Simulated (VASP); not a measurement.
# TlCl (Fm-3m) in VASP: notebook, part 2 of 2

VASP 6.6.1. Earlier steps stand in the parts before.

## Step 3: Single point, PBE

File INCAR:

```
ALGO     = Normal         # electronic algorithm
EDIFF    = 1E-7           # SCF threshold, eV
ENCUT    = 450            # plane-wave cutoff, eV
GGA      = PE             # functional
ISIF     = 2              # what is computed and relaxed
ISMEAR   = 0              # smearing method
LASPH    = T              # aspherical terms in the spheres
LCHARG   = F              # write CHGCAR
LREAL    = F              # projectors in reciprocal space
LWAVE    = F              # write WAVECAR
NELM     = 80             # most SCF steps
PREC     = Accurate       # precision mode
SIGMA    = 0.02           # smearing width, eV
```

File KPOINTS:

```
k-points
0
Gamma
  4 4 4
```

File POSCAR:

```
TlCl
1.0
    0.0000000000      3.2195507644      3.2195507644
    3.2195507644      0.0000000000      3.2195507644
    3.2195507644      3.2195507644      0.0000000000
Tl Cl
1 1
Direct
    0.0000000000      0.0000000000      0.0000000000
    0.5000000000      0.5000000000      0.5000000000
```

Potentials or basis: VASP PAW PBE potentials, release 64 (Tl_d_GW, Cl_GW).

Run with:

```
> cat potpaw_PBE.64/Tl_d_GW/POTCAR potpaw_PBE.64/Cl_GW/POTCAR > POTCAR
> mpirun -np 1 vasp_std > vasp.out
```

OUTCAR:

```text
EDIFF = 1E-7
   ENCUT = 450
   GGA = PE
   ISIF = 2
   ISMEAR = 0
   LASPH = T
   LREAL = F
   NELM = 80
   PREC = Accurate

 ion  position               nearest neighbor table
   1  0.000  0.000  0.000-
   2  0.500  0.500  0.500-

  LATTYP: Found a face centered cubic cell.
 ALAT       =     6.4391015288

  Lattice vectors:

 A1 = (   0.0000000000,   3.2195507644,   3.2195507644)
 A2 = (   3.2195507644,   0.0000000000,   3.2195507644)
[... 309 lines left out ...]
     15       9.8607      0.00000

------------------------ aborting loop because EDIFF is reached ----------------------------------------

  FORCE on cell =-STRESS in cart. coord.  units (eV):
  Direction    XX          YY          ZZ          XY          YZ          ZX
  --------------------------------------------------------------------------------------
  -------------------------------------------------------------------------------------
  Total        0.3132802      0.3132802      0.3132802     -0.0000000      0.0000000     -0.0000000
  in kB        7.5201709      7.5201709      7.5201709     -0.0000000      0.0000000     -0.0000000
  external PRESSURE =       7.5201709 kB  Pullay stress =       0.0000000 kB

 VOLUME and BASIS-vectors are now :
 -----------------------------------------------------------------------------
  energy-cutoff  :      450.00
  volume of cell :       66.74
      direct lattice vectors                 reciprocal lattice vectors
     0.000000000  3.219550764  3.219550764    -0.155301170  0.155301170  0.155301170
     3.219550764  0.000000000  3.219550764     0.155301170 -0.155301170  0.155301170
     3.219550764  3.219550764  0.000000000     0.155301170  0.155301170 -0.155301170

 POSITION                                       TOTAL-FORCE (eV/Angst)
 -----------------------------------------------------------------------------------
      0.00000      0.00000      0.00000         0.000000      0.000000     -0.000000
      3.21955      3.21955      3.21955        -0.000000      0.000000      0.000000
 -----------------------------------------------------------------------------------
    total drift:                                0.000000     -0.000000     -0.000000

  FREE ENERGIE OF THE ION-ELECTRON SYSTEM (eV)
  ---------------------------------------------------
  free  energy   TOTEN  =        -6.0982794267 eV

  energy  without entropy=       -6.0982794267  energy(sigma->0) =       -6.09827943
```

OSZICAR:

```text
N       E                     dE             d eps       ncg     rms          rms(c)
DAV:   1     0.168322745487E+03    0.16832E+03   -0.99711E+03   289   0.164E+03
DAV:   2     0.396423306602E+01   -0.16436E+03   -0.15758E+03   321   0.420E+02
DAV:   3    -0.622128239028E+01   -0.10186E+02   -0.10173E+02   316   0.843E+01
DAV:   4    -0.647625880814E+01   -0.25498E+00   -0.25494E+00   378   0.150E+01
DAV:   5    -0.647952318953E+01   -0.32644E-02   -0.32643E-02   292   0.193E+00    0.221E+00
DAV:   6    -0.610769965429E+01    0.37182E+00   -0.11434E+00   318   0.755E+00    0.818E-01
DAV:   7    -0.609175686856E+01    0.15943E-01   -0.17501E-01   303   0.260E+00    0.516E-01
DAV:   8    -0.609819310249E+01   -0.64362E-02   -0.23366E-02   254   0.211E+00    0.109E-01
DAV:   9    -0.609828446078E+01   -0.91358E-04   -0.78513E-03   331   0.847E-01    0.587E-02
DAV:  10    -0.609829600598E+01   -0.11545E-04   -0.27851E-03   327   0.367E-01    0.282E-02
DAV:  11    -0.609827438115E+01    0.21625E-04   -0.35407E-04   318   0.121E-01    0.665E-03
DAV:  12    -0.609827941844E+01   -0.50373E-05   -0.35399E-05   254   0.453E-02    0.400E-03
DAV:  13    -0.609827928526E+01    0.13318E-06   -0.38771E-06   289   0.141E-02    0.316E-04
DAV:  14    -0.609827943721E+01   -0.15195E-06   -0.29821E-07   291   0.592E-03    0.446E-04
DAV:  15    -0.609827942671E+01    0.10503E-07   -0.21751E-08   197   0.177E-03
   1 F= -.60982794E+01 E0= -.60982794E+01  d E =-.438306E-74
```

It took 7.6 s on 1 thread of AMD EPYC 9R45 (Zen 5), shared host; peak memory 0.15 GiB.

Results:

| Property | Result |
| --- | --- |
| Free energy | -6.0983 eV |
| Pressure | 0.8 GPa |
| Band gap on the k mesh | 2.42 eV, direct |

Caveat: the k mesh is coarse (spacing up to 0.42 Å⁻¹), so the values aren't converged; spin-orbit coupling is left out, which as a rule narrows the gap of such compounds by several tenths of an eV.

## Step 4: Single point, PBE

File INCAR:

```
SYSTEM = TlCl
PREC = Accurate
ENCUT = 400
EDIFF = 1E-6
ISMEAR = 0
SIGMA = 0.02
LREAL = .FALSE.
LASPH = .TRUE.
NELM = 100
ALGO = Fast
ISIF = 2
LWAVE = .FALSE.
LCHARG = .TRUE.
GGA = PE
LELF = .TRUE.
LVHAR = .TRUE.
```

File KPOINTS:

```
Automatic mesh
0
G
  3 3 3
  0 0 0
```

POSCAR is that of step 3.

Run with:

```
> cat potpaw_PBE.64/Tl_d_GW/POTCAR potpaw_PBE.64/Cl_GW/POTCAR > POTCAR
> mpirun -np 1 vasp_std > vasp.out
```

Wall time 4.6 s (1 thread of AMD EPYC 9R45 (Zen 5), shared host); peak memory 0.14 GiB.

The run converged. Its results:

```yaml
Free_energy: -6.1236 eV
Pressure: 0.3 GPa
Band_gap_on_the_k_mesh: 3.82 eV, direct
```

Levels at points of the mesh, in eV from the valence-band top:
| k point | band 9 | band 10 | band 11 | band 12 | band 13 | band 14 |
| --- | --- | --- | --- | --- | --- | --- |
| (0.00, 0.00, 0.00) | -1.32 | -1.32 | -1.32 | 7.44 | 7.44 | 7.44 |

Caveat: the k mesh is coarse (spacing up to 0.56 Å⁻¹), so the values aren't converged; spin-orbit coupling is left out, which as a rule narrows the gap of such compounds by several tenths of an eV; an odd mesh through Γ misses points on the zone boundary, where band edges often lie. Expect the measured gap to be larger: semilocal functionals such as PBE lack the derivative discontinuity.

## Step 5: Single point, HSE(alpha, omega)

POSCAR is that of step 4.

File INCAR.step1:

```
PREC = Accurate ; ENCUT = 520
EDIFF = 1E-5 ; ISMEAR = -1
SIGMA = 0.05 ; LREAL = F
LASPH = T ; NELM = 100
ALGO = Normal ; ISIF = 2
LWAVE = T ; LCHARG = F
NBANDS = 17 ; GGA = PE
```

File INCAR.step2:

```
PREC = Accurate ; ENCUT = 520
EDIFF = 1E-6 ; ISMEAR = -1
SIGMA = 0.05 ; LREAL = F
LASPH = T ; NELM = 100
ALGO = Normal ; ISIF = 2
LWAVE = F ; LCHARG = F
GGA = PE ; LHFCALC = T
HFSCREEN = 0.2 ; AEXX = 0.05
PRECFOCK = Fast ; NBANDS = 17
ISTART = 1
```

File KPOINTS:

```
regular mesh
0
Gamma
  4 4 4
```

Potentials or basis: VASP PAW PBE potentials, release 64 (Tl_d, Cl).

Run with:

```
> cat potpaw_PBE.64/Tl_d/POTCAR potpaw_PBE.64/Cl/POTCAR > POTCAR
> cp INCAR.step1 INCAR
> mpirun -np 1 vasp_std > vasp.out
> cp INCAR.step2 INCAR
> mpirun -np 1 vasp_std > vasp.out
```

Wall time 73 s (1 thread of Intel Xeon 6975P-C (Granite Rapids), shared host); peak memory 0.3 GiB.

The run converged. Its results:

```
Free energy            : -6.3262 eV
Pressure               : 0.8 GPa
Band gap on the k mesh : 2.58 eV, direct
```

Levels at points of the mesh, in eV from the valence-band top:
```
           k point  band 6  band 7  band 8  band 9  band 10  band 11  band 12  band 13  band 14  band 15
(0.00, 0.00, 0.00)  -10.00   -4.03   -1.91   -1.91    -1.91     7.14     7.14     7.14     9.16     9.16
(0.50, 0.00, 0.00)   -9.98   -5.08   -1.74   -1.74     0.00     2.58     4.97     4.97     9.64    11.82
(0.50, 0.50, 0.00)   -9.89   -3.53   -3.12   -2.36    -2.36     5.19     6.45     6.45     6.70    11.81
```

Caveat: the k mesh is coarse (spacing up to 0.42 Å⁻¹), so the values aren't converged, least of all with exact exchange; the PAW data sets were made with another functional, which shifts forces and pressure a little; spin-orbit coupling is left out, which as a rule narrows the gap of such compounds by several tenths of an eV.

## Step 6: For comparison

An earlier run on the cell as given: functional PBE; potentials or basis VASP PAW PBE potentials, release 64 (Tl_d, Cl); cutoff 520 eV; k mesh 7 × 7 × 7; occupations fermi-dirac, width 0.05 eV; no spin polarisation.

- Pressure: 0.8 GPa
- Band gap on the k mesh: 2.72 eV, direct

## Step 7: The runs side by side

| level | potentials or basis | k mesh | cutoff (eV) | smearing | share of exact exchange | grid for exact exchange (PRECFOCK) | mesh quality | gap on the mesh (eV) | pressure (GPa) |
| --- | --- | --- | --- | --- | --- | --- | --- | --- | --- |
| PBE | VASP PAW PBE potentials, release 64 (Tl_d_GW, Cl_GW) | 4 × 4 × 4 | 500 | gaussian 0.02 eV | - | - | coarse | 2.42 | 0.8 |
| PBE | VASP PAW PBE potentials, release 64 (Tl_d_GW, Cl_GW) | 4 × 4 × 4 | 450 | gaussian 0.02 eV | - | - | coarse | 2.42 | 0.8 |
| PBE | VASP PAW PBE potentials, release 64 (Tl_d_GW, Cl_GW) | 3 × 3 × 3 | 400 | gaussian 0.02 eV | - | - | coarse | 3.82 | 0.3 |
| HSE(alpha, omega) | VASP PAW PBE potentials, release 64 (Tl_d, Cl) | 4 × 4 × 4 | 520 | fermi-dirac 0.05 eV | 0.05 | Fast | coarse | 2.58 | 0.8 |
| PBE | VASP PAW PBE potentials, release 64 (Tl_d, Cl) | 7 × 7 × 7 | 520 | fermi-dirac 0.05 eV | - | - | not flagged | 2.72 | 0.8 |

Alike in all rows: task single point; no spin polarisation; cell as given.

Caveats: some runs use coarse meshes; spin-orbit coupling is left out, which as a rule narrows the gap of such compounds by several tenths of an eV; an odd mesh through Γ misses points on the zone boundary, where band edges often lie (some runs); the PAW data sets were made with another functional, which shifts forces and pressure a little (some runs).

Absolute energies hang on the potentials; compare differences alone.
